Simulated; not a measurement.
# ZnGa₂₆As₂₇: course of a relaxation

Theory: DFT LDA, scalar-relativistic, plane waves, PAW. Settings: 420 eV cutoff, 2×2×2 k-mesh, Gaussian smearing of 0.02 eV, no spin polarisation.

What was changed: Zn on a Ga site (Wyckoff letter a), charge -1, atoms relaxed at the host's cell.

In a supercell of 54 atoms the defect feels its periodic images.

Spin polarisation was left out.

Command:

```bash
dft run input.yaml --threads 8 --pin off --max-ram 20480MiB --backend cpu --events-out ev --progress --plain --runs-dir out
```

Input:

```yaml
crystal:
  lattice:
    - [-8.4050723877, -8.4050723877, 0.0]
    - [0.0, -8.4050723877, 8.4050723877]
    - [-8.4050723877, 0.0, 8.4050723877]
  atoms:
    - { symbol: Zn, position: [0.6652778434, 0.0042622445, -0.0013442457] }
    - { symbol: Ga, position: [0.3360490849, -0.0010276982, -0.0015921934] }
    - { symbol: Ga, position: [-0.0002266964, -0.0010179397, -0.0016080292] }
    - { symbol: Ga, position: [0.6652732497, 0.3335447568, -0.0016517738] }
    - { symbol: Ga, position: [0.3360914061, 0.333492436, -0.0016351293] }
    - { symbol: Ga, position: [0.0001099822, 0.3337381285, -0.0007366197] }
    - { symbol: Ga, position: [0.6652999806, 0.6697437827, -0.0016280408] }
    - { symbol: Ga, position: [0.3334131375, 0.6671066559, -0.0007332018] }
    - { symbol: Ga, position: [-0.0001686767, 0.6697109362, -0.0016237085] }
    - { symbol: Ga, position: [0.6652658032, -0.0010594978, 0.3329280131] }
    - { symbol: Ga, position: [0.3360768474, -0.0010812093, 0.3329579095] }
    - { symbol: Ga, position: [0.0001131647, -0.0001436432, 0.3331248751] }
    - { symbol: Ga, position: [0.6662505345, 0.3337470865, 0.3331135445] }
    - { symbol: Ga, position: [0.3336713764, 0.3332363048, 0.3326236833] }
    - { symbol: Ga, position: [0.0001193851, 0.3337321105, 0.3331173829] }
    - { symbol: Ga, position: [0.6652706238, 0.6697598761, 0.3329292165] }
    - { symbol: Ga, position: [0.333707174, 0.6672883005, 0.3326443705] }
    - { symbol: Ga, position: [0.9995796094, 0.6672802463, 0.3326400825] }
    - { symbol: Ga, position: [0.6653311483, -0.0010218444, 0.6690778107] }
    - { symbol: Ga, position: [0.3334142123, -0.0001435243, 0.6665373726] }
    - { symbol: Ga, position: [-0.0001519232, -0.0010384208, 0.6690984768] }
    - { symbol: Ga, position: [0.6653052521, 0.3335487205, 0.6690881226] }
    - { symbol: Ga, position: [0.3337001859, 0.3332449373, 0.6667010265] }
    - { symbol: Ga, position: [0.9995785172, 0.3332507559, 0.6666869612] }
    - { symbol: Ga, position: [0.6661489472, 0.6671081319, 0.6665245748] }
    - { symbol: Ga, position: [0.3334428891, 0.6670943835, 0.6665464951] }
    - { symbol: Ga, position: [-0.0004041133, 0.6673019661, 0.6667268876] }
    - { symbol: As, position: [0.9166482084, 0.2502604119, 0.2496451082] }
    - { symbol: As, position: [0.5838117972, 0.2497615998, 0.2491594202] }
    - { symbol: As, position: [0.2504807313, 0.2497471762, 0.2491689585] }
    - { symbol: As, position: [0.9160982718, 0.5840935129, 0.2491685463] }
    - { symbol: As, position: [0.5838389126, 0.5840994719, 0.249174258] }
    - { symbol: As, position: [0.2499600297, 0.5836381225, 0.2496636302] }
    - { symbol: As, position: [0.916091903, 0.9174425887, 0.2491864322] }
    - { symbol: As, position: [0.5843811491, 0.9195430115, 0.2453349692] }
    - { symbol: As, position: [0.2504672592, 0.9174486029, 0.2492035934] }
    - { symbol: As, position: [0.9161324275, 0.2497867032, 0.5834575524] }
    - { symbol: As, position: [0.5838324391, 0.2498074715, 0.5834504463] }
    - { symbol: As, position: [0.2499682678, 0.2502639798, 0.583028769] }
    - { symbol: As, position: [0.916549218, 0.5836580893, 0.5830344517] }
    - { symbol: As, position: [0.5834926628, 0.5834262176, 0.5827950018] }
    - { symbol: As, position: [0.2499841831, 0.583654233, 0.583042467] }
    - { symbol: As, position: [0.9161527555, 0.9174646612, 0.5834595832] }
    - { symbol: As, position: [0.5834739024, 0.9171828131, 0.5828034602] }
    - { symbol: As, position: [0.2497505225, 0.9171673876, 0.5828268228] }
    - { symbol: As, position: [0.9161068567, 0.2497928432, 0.9168327517] }
    - { symbol: As, position: [0.5871048266, 0.24269542, 0.9183581432] }
    - { symbol: As, position: [0.2504716799, 0.2497967113, 0.916835908] }
    - { symbol: As, position: [0.916129666, 0.5840940301, 0.9168605202] }
    - { symbol: As, position: [0.5834748849, 0.5834271557, 0.916573813] }
    - { symbol: As, position: [0.249747883, 0.5833861468, 0.9165865185] }
    - { symbol: As, position: [0.914340618, 0.9172946265, 0.9163875808] }
    - { symbol: As, position: [0.5814809682, 0.9222815845, 0.9141602142] }
    - { symbol: As, position: [0.2497087091, 0.9171827136, 0.916592216] }
  host:
    lattice:
      - [0.0, 2.8016907959, 2.8016907959]
      - [2.8016907959, 0.0, 2.8016907959]
      - [2.8016907959, 2.8016907959, 0.0]
    atoms:
      - { symbol: Ga, position: [0.0, 0.0, 0.0] }
      - { symbol: As, position: [0.75, 0.75, 0.75] }
total_charge: -1
basis:
  ecutwfc: 420
  xc_grid: 2
kpoints:
  mp_grid: { grid: [2, 2, 2], shift: [0.0, 0.0, 0.0] }
hamiltonian:
  xc: lda
scf:
  occupations: { method: gaussian, width: 0.02 }
output:
  forces: true
  stress: false
  eigenvalues: true
  charged_corrections:
    defect_position: [0.66666667, 0.0, 0.0]
    epsilon: [[15.8256, 0.0, 0.0], [0.0, 15.8256, 0.0], [0.0, 0.0, 15.8256]]
  write_density: true
  write_potential: true
  elf: true
  volumetric_format: npy
relax:
  adjacent_minimum: "off"
  f_tol: 0.025
  max_steps: 45
```

F is the free energy.

Steps:

```
step F − F(1) (eV) largest force component (eV/Å)
   1         0.0000                           0.620
   2        -0.0459                           0.193
   3        -0.0514                           0.005
   4        -0.0514                           0.005
```

Relaxed structure:

```
CELL_PARAMETERS angstrom
-8.40507 -8.40507 0.00000
0.00000 -8.40507 8.40507
-8.40507 0.00000 8.40507
ATOMIC_POSITIONS crystal
Zn 0.66653 0.00060 0.99955
Ga 0.33666 0.99865 0.99788
Ga 0.99997 0.99865 0.99787
Ga 0.66494 0.33379 0.99790
Ga 0.33658 0.33376 0.99790
Ga 0.00017 0.33389 0.99894
Ga 0.66493 0.67043 0.99789
Ga 0.33357 0.66730 0.99873
Ga 0.99996 0.67040 0.99789
Ga 0.66491 0.99866 0.33296
Ga 0.33665 0.99865 0.33295
Ga 0.00016 0.99972 0.33312
Ga 0.66598 0.33389 0.33313
Ga 0.33379 0.33319 0.33241
Ga 0.00019 0.33387 0.33314
Ga 0.66494 0.67039 0.33292
Ga 0.33380 0.66755 0.33239
Ga 0.99943 0.66754 0.33240
Ga 0.66491 0.99866 0.66963
Ga 0.33358 0.99949 0.66654
Ga 0.99998 0.99864 0.66963
Ga 0.66495 0.33376 0.66954
Ga 0.33379 0.33319 0.66676
Ga 0.99945 0.33318 0.66676
Ga 0.66578 0.66730 0.66653
Ga 0.33358 0.66729 0.66654
Ga 0.99943 0.66755 0.66677
As 0.91662 0.25036 0.24958
As 0.58400 0.24971 0.24894
As 0.25053 0.24971 0.24895
As 0.91599 0.58423 0.24895
As 0.58400 0.58426 0.24894
As 0.24999 0.58374 0.24945
As 0.91597 0.91775 0.24893
As 0.58449 0.91825 0.24595
As 0.25052 0.91775 0.24893
As 0.91599 0.24971 0.58348
As 0.58401 0.24972 0.58347
As 0.25001 0.25021 0.58297
As 0.91650 0.58374 0.58296
As 0.58365 0.58337 0.58252
As 0.24999 0.58374 0.58296
As 0.91597 0.91775 0.58348
As 0.58365 0.91739 0.58256
As 0.24959 0.91738 0.58256
As 0.91598 0.24971 0.91697
As 0.58443 0.24696 0.91738
As 0.25051 0.24971 0.91697
As 0.91598 0.58425 0.91697
As 0.58365 0.58339 0.91661
As 0.24955 0.58336 0.91661
As 0.91293 0.91826 0.91747
As 0.58450 0.91830 0.91748
As 0.24958 0.91739 0.91662
```

The run converged. The run took 3.2 min on 8 threads of Intel(R) Xeon(R) Platinum 8488C (Sapphire Rapids) (shared host), peak memory 17 GiB.